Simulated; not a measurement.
Set up this calculation, as the native input.

| Quantity | Value |
| --- | --- |
| Task | single point |
| Functional | PBE |
| Potentials or basis | built-in PAW |
| Cutoff | 420 eV (not typed: the program's choice for these potentials) |
| k mesh | 9 × 9 × 9 |
| Occupations | fermi-dirac, width 0.05 eV |
| Spin | no spin polarisation |

The system is CdHg2.

```
Hg Cd
1.0
    -2.05287    2.05287    4.49223
     2.05287   -2.05287    4.49223
     2.05287    2.05287   -4.49223
Hg Cd
2 1
Direct
  0.67710 0.66005 0.01106
  0.33124 0.33002 0.00198
  0.99883 0.00512 0.99954
```

The cell comes from a database or a generator and needn't be the stable form of this composition.

The cell isn't the ideal one: atoms moved at random, drawn with an rms of 0.05 Å.

These files were run (other wordings do the same):

input.yaml

```yaml
crystal:
  lattice:
    - [-2.052865, 2.052865, 4.492229]
    - [2.052865, -2.052865, 4.492229]
    - [2.052865, 2.052865, -4.492229]
  atoms:
    - { symbol: Hg, position: [0.6771, 0.660049, 0.01106] }
    - { symbol: Hg, position: [0.33124, 0.330023, 0.001985] }
    - { symbol: Cd, position: [-0.001167, 0.005123, -0.000456] }
hamiltonian:
  xc: pbe
  pseudopotentials: { kind: paw }
kpoints:
  mp_grid: { grid: [9, 9, 9] }
scf:
  occupations: { method: fermi_dirac, width: 0.05 }
output:
  forces: true
  stress: true
  eigenvalues: true
```

Potentials or basis: built-in PAW.

Command:

```sh
$ dft run input.yaml --threads 2 --pin off --max-ram 5120MiB --backend cpu --events-out ev --progress --plain --runs-dir out
```

It gave:

The pressure is -0.1 GPa. The largest force is 0.187 eV/Å. The band gap on the k mesh is none (metal or under the smearing width).

Wall time 41 s on 2 threads of Arm Neoverse V2, with other jobs on the host, peak memory 0.96 GiB.
